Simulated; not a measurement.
Cohesion in the molecular crystal C6H6S6

Theory: DFT PBE+D3(BJ), scalar-relativistic, plane waves, PAW.

Plane waves to 420 eV, a k mesh through Γ of 4×4×4 on the computed 36-atom cell and Gaussian smearing (0.02 eV); no spin polarisation.

The relaxed primitive cell holds 2 C6H6S6 (symmetry kept; residual pressure -0.01 GPa). Each molecule is also computed alone in a box with 9 Å or more between images, first as cut from the crystal, then relaxed.

```
CELL_PARAMETERS angstrom
8.02705 0.00000 0.14891
0.00000 6.01261 0.00000
-2.12913 0.00000 9.80652
ATOMIC_POSITIONS crystal
H 0.02057 0.21859 0.42486
H 0.97943 0.71859 0.07514
H 0.97943 0.78141 0.57514
H 0.02057 0.28141 0.92486
H 0.50026 0.61890 0.59315
H 0.49974 0.11890 0.90685
H 0.49974 0.38110 0.40685
H 0.50026 0.88110 0.09315
H 0.50990 0.98136 0.69264
H 0.49010 0.48136 0.80736
H 0.49010 0.01864 0.30736
H 0.50990 0.51864 0.19264
C 0.07000 0.06033 0.47211
C 0.93000 0.56033 0.02789
C 0.93000 0.93967 0.52789
C 0.07000 0.43967 0.97211
C 0.38903 0.72619 0.56790
C 0.61097 0.22619 0.93210
C 0.61097 0.27381 0.43210
C 0.38903 0.77381 0.06790
C 0.39335 0.92960 0.62432
C 0.60665 0.42960 0.87568
C 0.60665 0.07040 0.37568
C 0.39335 0.57040 0.12432
S 0.14351 0.90729 0.33692
S 0.85649 0.40729 0.16308
S 0.85649 0.09271 0.66308
S 0.14351 0.59271 0.83692
S 0.22420 0.62002 0.44380
S 0.77580 0.12002 0.05620
S 0.77580 0.37998 0.55620
S 0.22420 0.87998 0.94380
S 0.24766 0.14602 0.60489
S 0.75234 0.64602 0.89511
S 0.75234 0.85398 0.39511
S 0.24766 0.35398 0.10489
```

Question: What is the lattice energy?

Answer: -1.418 eV (-136.8 kJ/mol) a molecule against the relaxed free molecules, without zero-point or thermal terms. Free molecules keep the site symmetry that they have in the crystal, and one conformer stands for all of a formula. The molecules are strained by 0.023 eV each in the crystal, which takes 237.6 Å³ a molecule. The gap on the mesh is 2.23 eV in the crystal and 2.80 eV between the free molecule's highest filled and lowest empty level.

The start is a cell measured at 293 K (doi:10.1107/S0108270197002230), with 248.55 Å³ a molecule; a static calculation leaves out thermal expansion, so the difference isn't the functional's error alone.

Cost: 3 runs of about 19 core-minutes in all, on Arm Neoverse V1 (shared hosts).